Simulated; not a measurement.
LiHg, DFT, PBEsol, all-electron PAW with datasets made for the crystal, scalar-relativistic, run on 1 thread of Intel(R) Xeon(R) Platinum 8488C (Sapphire Rapids) on a shared host.

The cell is COD entry 9008816, as deposited and not checked against the literature; nothing was relaxed. The listed cell was then made from it by scaling, straining or moving an atom.

Command: `dft run input.yaml --threads 1 --pin off --max-ram 3072MiB --backend cpu --events-out ev --progress --plain --runs-dir out`

```yaml
crystal:
  lattice:
    - [3.25413, 0.0, 0.0]
    - [0.0, 3.25413, 0.0]
    - [0.0, 0.0, 3.287]
  atoms:
    - { symbol: Li, position: [0.0, 0.0, 0.0] }
    - { symbol: Hg, position: [0.5, 0.5, 0.5] }
kpoints:
  mp_grid: { grid: [12, 12, 12] }
scf:
  occupations: { method: fermi_dirac, width: 0.05 }
hamiltonian:
  xc: pbesol
  pseudopotentials: { kind: all_electron, datasets: crystal }
output:
  forces: true
  stress: true
  eigenvalues: true
  efg: { contact_densities: true }
```

(1) How large is the problem that the program sets up?

(2) About how long does it take, and how much memory does it use?

Results:

(1) 196 irreducible k-points, 341 plane waves at Γ, 11 bands.

(2) 15 s of wall time for 8 SCF iterations, with a peak of 0.56 GiB. Times on shared machines scatter by tens of per cent.
